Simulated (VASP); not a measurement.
Al2O3: relaxation of cell and atoms with PBE

Al2O3:

```
CELL_PARAMETERS angstrom
1.50084 0.86651 5.76671
-1.50084 0.86651 5.76671
0.00000 -1.73302 5.76671
ATOMIC_POSITIONS crystal
Al 0.30674 0.30674 0.30674
Al 0.80706 0.80706 0.80706
O 0.19349 0.19349 0.19349
O 0.41788 0.41788 0.41788
O 0.97183 0.97183 0.97183
```

Measurements of this composition are mostly on another form, of space group No. 167.

```yaml
Program: VASP 6.6.1
Task: relaxation of cell and atoms
Functional: PBE
Potentials_or_basis: VASP PAW PBE potentials, release 64 (Al, O)
Cutoff: 600 eV
k_mesh: 7 × 7 × 7
Occupations: fermi-dirac, width 0.05 eV
Spin: no spin polarisation
Target_pressure: 10 GPa
Further_INCAR_settings: ALGO = Fast; EDIFF = 1e-06; IBRION = 2; EDIFFG = -0.005; NSW = 60; ISIF = 3
Target_pressure: 10 GPa
```

- Relaxed volume: 8.90 Å³/atom
- Relaxed cell: a = 5.983 Å, b = 5.983 Å, c = 5.983 Å, α = 28.99°, β = 28.99°, γ = 28.99°
- Space group after relaxing (to 0.05 Å): R3m (No. 160)
- Energy change on relaxing (the enthalpy is what falls): +5.4 meV/atom
- Ionic steps: 7
- Pressure after relaxing: 10.0 GPa
- Largest force after relaxing: 0.004 eV/Å
- Band gap on the k mesh: 4.39 eV, direct

Forces in eV/Å, atoms in the order of the input:
```
Al   0.000  0.000 -0.002
Al   0.000  0.000 -0.004
O    0.000  0.000  0.003
O    0.000  0.000  0.003
O    0.000  0.000  0.001
```

Step by step:
```csv
step,energy change (eV),largest force (eV/Å),pressure (GPa),volume (Å³)
1,0.0000,0.0762,7.38,45.00
2,0.0581,0.0345,12.65,44.04
3,0.0280,0.0393,10.16,44.47
4,0.0273,0.0398,10.10,44.48
5,0.0263,0.0266,9.95,44.50
6,0.0264,0.0221,9.96,44.50
7,0.0271,0.0044,10.02,44.48
```

Final structure:
```
CELL_PARAMETERS angstrom
1.49734 0.86449 5.72759
-1.49734 0.86449 5.72759
0.00000 -1.72898 5.72759
ATOMIC_POSITIONS crystal
Al 0.30665 0.30665 0.30665
Al 0.80705 0.80705 0.80705
O 0.19368 0.19368 0.19368
O 0.41780 0.41780 0.41780
O 0.97182 0.97182 0.97182
```

Levels at points of the mesh, in eV from the valence-band top:
```tsv
k point	band 10	band 11	band 12	band 13	band 14	band 15
(0.00, 0.00, 0.00)	-1.06	-1.06	0.00	4.39	7.76	7.95
```

Run time: 2.8 min on 1 thread of Intel(R) Xeon(R) 6975P-C (Granite Rapids), on a shared host, peak memory 0.35 GiB.

Caveat: the cell is relaxed towards a set pressure, so the enthalpy falls and the energy may rise; an odd mesh through Γ misses points on the zone boundary, where band edges often lie. PBE gaps usually lie below the measured ones, often by a third to a half.
